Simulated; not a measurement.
# CuO (Tenorite) (C2/c): phonons with PBEsol

Aim: the phonons of CuO (Tenorite) with PBEsol.

All numbers are computed with an electronic-structure code; they aren't measurements. Logs are shortened: lines on timing, memory, paths and dates and some standing lists are left out, and cuts for length are marked.

## (1) The crystal as given

The structure is monoclinic, space group C2/c (No. 15). The conventional cell has a = 4.684 Å, b = 3.423 Å, c = 5.129 Å, α = 90.00°, β = 99.54°, γ = 90.00°. Around Cu (site symmetry -1) lie 4 O at 1.95 to 1.96 Å. O (site symmetry 2) has 4 Cu at 1.95 to 1.96 Å as nearest neighbours.

## (2) Phonons, PBEsol

Input file input.yaml:

```yaml
crystal:
  lattice:
    - [2.34185, -1.7113, 0.0]
    - [2.34185, 1.7113, 0.0]
    - [-0.8500274268, 0.0, 5.0578693947]
  atoms:
    - { symbol: Cu, position: [0.5, 0.0, 0.5] }
    - { symbol: Cu, position: [0.0, 0.5, 0.0] }
    - { symbol: O, position: [0.4184, 0.5816, 0.75] }
    - { symbol: O, position: [0.5816, 0.4184, 0.25] }
hamiltonian:
  xc: pbesol
  pseudopotentials: { kind: paw }
kpoints:
  mp_grid: { grid: [7, 7, 4] }
scf:
  occupations: { method: fermi_dirac, width: 0.05 }
phonons:
  method: dfpt
```

Potentials or basis: built-in PAW.

Launch:

```
dft run input.yaml --threads 2 --pin off --max-ram 5632MiB --backend cpu --events-out ev --progress --plain --runs-dir out
```

What it wrote:

```text
Warning: RAYON_NUM_THREADS=2 ignored (pool sized by the plan → 2); use --threads N
Engine: dft, x86_64-unknown-linux-gnu
Pseudopotentials: kind: paw
Pseudopotential: Cu, paw, valence charge 19, recommended cutoff 420 eV (normal), Cu.paw
Pseudopotential: O, paw, valence charge 6, recommended cutoff 420 eV (normal), O.paw
Functional definition: PBEsol
  exchange = pbesol_x
  correlation = pbesol_c
Crystal: 4 atoms, lattice volume = 40.540 Å³
Basis set: ecut = 420 eV, 787 PW (Γ), exchange–correlation on 40×40×72 points (8 copies of the dense FFT grid, shifted against one another)
Bands: 30, of which v1, the nominal top of the filled ones, is band 25 counted from 1 (24 counted from 0)
Symmetry: 4 space group operations
k-points: 99 of 196 (irreducible under 1 space group operation, time reversal used)
Non-local potential: Cu, projectors of the file, l = 0: 3, l = 1: 2, l = 2: 3, l = 3: 1
Non-local potential: O, projectors of the file, l = 0: 2, l = 1: 2, l = 2: 1
PAW form: soft (Blöchl's): semilocal exchange-correlation on the pseudo side does not see the compensation charge
PAW frozen core: Cu, regenerated for the run's functional, and the local potential with it (the file was generated under x = pbe(κ = 0.804, μ = 0.2195149727645171), c = pbe(β = 0.06672455060314922))
PAW frozen core: O, regenerated for the run's functional, and the local potential with it (the file was generated under x = pbe(κ = 0.804, μ = 0.2195149727645171), c = pbe(β = 0.06672455060314922))
PAW one-centre angular grid: Cu, 590 points (default); XC on 64 Gauss nodes
PAW one-centre angular grid: O, 110 points (default); XC on 64 Gauss nodes
Initial density: superposition of atomic densities (neutral atoms: chi_scale 0, normalization atom), corrected by the library's trained network
Initial wavefunctions: pseudopotential atomic-orbital guess
Functional: x = pbesol(κ = 0.804, μ = 0.12345679012345678), c = pbesol(β = 0.046)
SCF iter   1: F=—  HF=-14296.444636 eV  |F-HF|=—  |Δ(HF+E_count)|=         —  Δρ=1.91e-2  dr2=9.55e-2  ethr=1.77e-3  ⟨swp⟩=5.8  Hψ=10340  notcnv=0
preconditioner: auto → Kerker (q_TF=auto, 2.825 Å⁻¹)  [metal: Δε(μ)=0.037 eV  Ē_g=11.119 eV  σ=0.050 eV  W_gap=0.18  n_scr=20 (ndim 8)  ℏωp=34.0 eV  f_vac=0.000  D(μ)=2.28/eV (n_scr^D=22)]
SCF iter   2: F=—  HF=-14296.418659 eV  |F-HF|=—  |Δ(HF+E_count)|=   2.60e-2  Δρ=7.53e-3  dr2=1.98e-2  ethr=1.91e-4  ⟨swp⟩=2.4  Hψ=5567  notcnv=0
SCF iter   3: F=—  HF=-14296.414169 eV  |F-HF|=—  |Δ(HF+E_count)|=   4.49e-3  Δρ=2.70e-3  dr2=2.50e-3  ethr=3.97e-5  ⟨swp⟩=2.3  Hψ=4788  notcnv=0
SCF iter   4: F=—  HF=-14296.413583 eV  |F-HF|=—  |Δ(HF+E_count)|=   5.86e-4  Δρ=9.04e-4  dr2=2.32e-4  ethr=5.01e-6  ⟨swp⟩=2.9  Hψ=5149  notcnv=0
SCF iter   5: F=—  HF=-14296.413590 eV  |F-HF|=—  |Δ(HF+E_count)|=   7.17e-6  Δρ=2.03e-4  dr2=1.72e-5  ethr=4.65e-7  ⟨swp⟩=2.5  Hψ=4177  notcnv=0
SCF iter   6: F=—  HF=-14296.413584 eV  |F-HF|=—  |Δ(HF+E_count)|=   5.68e-6  Δρ=5.06e-5  dr2=7.43e-7  ethr=3.45e-8  ⟨swp⟩=2.2  Hψ=4432  notcnv=0
SCF iter   7: F=—  HF=-14296.413591 eV  |F-HF|=—  |Δ(HF+E_count)|=   6.43e-6  Δρ=2.46e-5  dr2=2.39e-7  ethr=1.49e-9  ⟨swp⟩=2.0  Hψ=4434  notcnv=0
SCF iter   8: F=—  HF=-14296.413591 eV  |F-HF|=—  |Δ(HF+E_count)|=   1.33e-9  Δρ=6.83e-6  dr2=1.58e-8  ethr=4.79e-10  ⟨swp⟩=2.1  Hψ=5245  notcnv=0
SCF iter   9: F=—  HF=-14296.413591 eV  |F-HF|=—  |Δ(HF+E_count)|=   3.10e-9  Δρ=2.10e-6  dr2=1.33e-9  ethr=3.16e-11  ⟨swp⟩=2.0  Hψ=4459  notcnv=0
SCF iter  10: F=—  HF=-14296.413591 eV  |F-HF|=—  |Δ(HF+E_count)|=  5.57e-10  Δρ=6.10e-7  dr2=1.04e-10  ethr=2.66e-12  ⟨swp⟩=3.0  Hψ=6163  notcnv=0
SCF iter  11: F=-14296.413591 eV  HF=-14296.413591 eV  |F-HF|=7.28e-12  |Δ(HF+E_count)|=  5.46e-11  Δρ=1.49e-7  dr2=7.35e-12  ethr=1.00e-12  ⟨swp⟩=4.0  Hψ=13719  notcnv=0
SCF 1 converged in 11 iterations: F = -14296.413591 eV  dr2 = 7.35e-12
DFPT response loops at Γ: preconditioner auto → Kerker (q_TF=auto, 2.825 Å⁻¹) (partly filled bands, converged f_vac=0.000); β = 1.00, the filter's whole step (`scf.mixing.beta` (0.50) is not read by the response loops under this deck's `scf.mixing.preconditioner`; to damp them name `kerker` or `kerker_dos`, under which they read `scf.mixing.beta`, and type it under 1.00, their step now; both keys bind the ground state too); Broyden in place of MSR1
SCF converged after 11 iterations
Free energy (F): -14296.413591 eV
Harris-Foulkes:  -14296.413591 eV  (|F-HF|=7.28e-12)
Internal energy: -14296.395301 eV  (E = F + TS)
E sigma→0 (E₀):  -14296.404446 eV
Entropy (-TS):   -0.018290 eV (-4.572 meV/atom)
Fermi energy:    12.088592 eV
--- Per-component energies (eV) ---
  E_band       = -859.087180
  E_kinetic    = 941.445905
  E_local      = -9658.681335  (includes V_loc(G=0)·N_el)
  E_nonlocal   = 883.124723
  E_hartree    = 4177.287583
  E_xc         = -320.539262
  E_vxc        = -413.571920  (∫ρ·V_xc dr)
  E_paw        = -3555.193457  (= ΣΔE_a)
  E_vpaw       = -965.985197  (= ΣTr[D̂ρ^β])
  E_aug_tail   = 0.005495  (compensation charges beyond the density's cutoff)
  E_ewald      = -6764.327933
  E_core_change = 0.482980  (= ΣΔE_core)
  E_smearing   = -0.018290  (= −TS)
  E_closure    = 0.000000  (closes the sum)
  Σ components = -14296.413591   (vs F -14296.413591, Δ=0.00e0)
--- Band table (eV; the first three rows and the last of 99) ---
  k-point 0: bands = ["-100.1741", "-100.1734", "-57.8648", "-57.8644", "-57.8248", "-57.8163", "-57.4141", "-57.4136", "-7.8351", "-6.4664", "3.8088", "6.4638", "6.8677", "8.7518", "8.9416", "8.9442", "9.0046", "9.1120", "9.3760", "9.4765", "9.7058", "9.8818", "9.9412", "10.4464", "12.2954", "13.0314", "13.7164", "17.9428", "20.1533", "25.2791"]
  k-point 1: bands = ["-100.1740", "-100.1735", "-57.8647", "-57.8644", "-57.8236", "-57.8176", "-57.4141", "-57.4137", "-7.6652", "-6.7057", "4.4030", "6.5885", "6.9065", "7.8038", "8.2808", "8.3622", "9.1595", "9.3452", "9.6037", "9.6299", "9.8099", "10.0637", "10.2995", "10.3021", "12.2426", "12.7923", "14.5042", "17.2017", "21.3286", "25.3033"]
  k-point 2: bands = ["-100.1737", "-100.1737", "-57.8645", "-57.8645", "-57.8206", "-57.8206", "-57.4139", "-57.4139", "-7.2189", "-7.2189", "5.9198", "5.9198", "6.8589", "6.8589", "8.0094", "8.0094", "9.3484", "9.3484", "9.6963", "9.6963", "9.8722", "9.8722", "10.5779", "10.5779", "12.3231", "12.3231", "15.9239", "15.9239", "23.6146", "23.6146"]
  k-point 98: bands = ["-100.1730", "-100.1729", "-57.8771", "-57.8668", "-57.8210", "-57.8202", "-57.4233", "-57.4153", "-6.8449", "-6.3322", "4.9068", "5.6669", "6.1039", "6.4272", "7.1996", "7.7899", "9.5286", "9.6013", "9.7015", "9.8806", "10.0583", "10.1344", "10.3745", "10.6312", "12.0680", "12.3389", "17.1130", "18.5298", "20.0062", "21.7292"]
--- Phonons (Γ-DFPT): 6 representative perturbations + reference, on 99 of 196 k-points (Σ response iterations 24) ---
  k mesh reduced under 1 symmetry operation, with k and −k counted as one. Each operation leaves every solved perturbation unchanged. A smaller set is not used because it would not reduce the number of displacements times k-points to solve
  ASR residual: 1.325e-3 → 0.000e0 eV/Å²; symmetrization residual: 1.546e-6 eV/Å²
  ASR residual per site (eV/Å²): 1.32e-3 1.32e-3 3.89e-4 3.89e-4
  Γ frequencies (cm⁻¹): 0.00 0.00 0.00 140.90 159.02 280.35 285.51 302.48 397.59 447.33 472.65 478.70
  non-analytic LO–TO correction: not included (Born effective charges unavailable; polar crystals: no LO–TO splitting at Γ)
```

Run time: 70 s. Hardware: 2 threads of Intel Xeon at 2.50GHz (Skylake/Cascade Lake), shared host; peak memory 0.69 GiB.

Results:

```yaml
Free_energy: -14296.4136 eV
Band_gap_on_the_k_mesh: none (metal or under the smearing width)
Highest_phonon_frequency_at_Γ: 479 cm⁻¹
```

Phonon frequencies in cm⁻¹ (negative: imaginary):
```csv
q point,frequencies
"(0.000, 0.000, 0.000)",0 0 0 141 159 280 286 302 398 447 473 479
```

Caveat: the run has no spin polarisation; semilocal functionals often make such compounds metallic where correlation or magnetic order opens a gap, which also shifts bond lengths; the PAW data sets come from PBE, with cores solved anew for the run's functional, which leaves a small shift of forces and pressure.
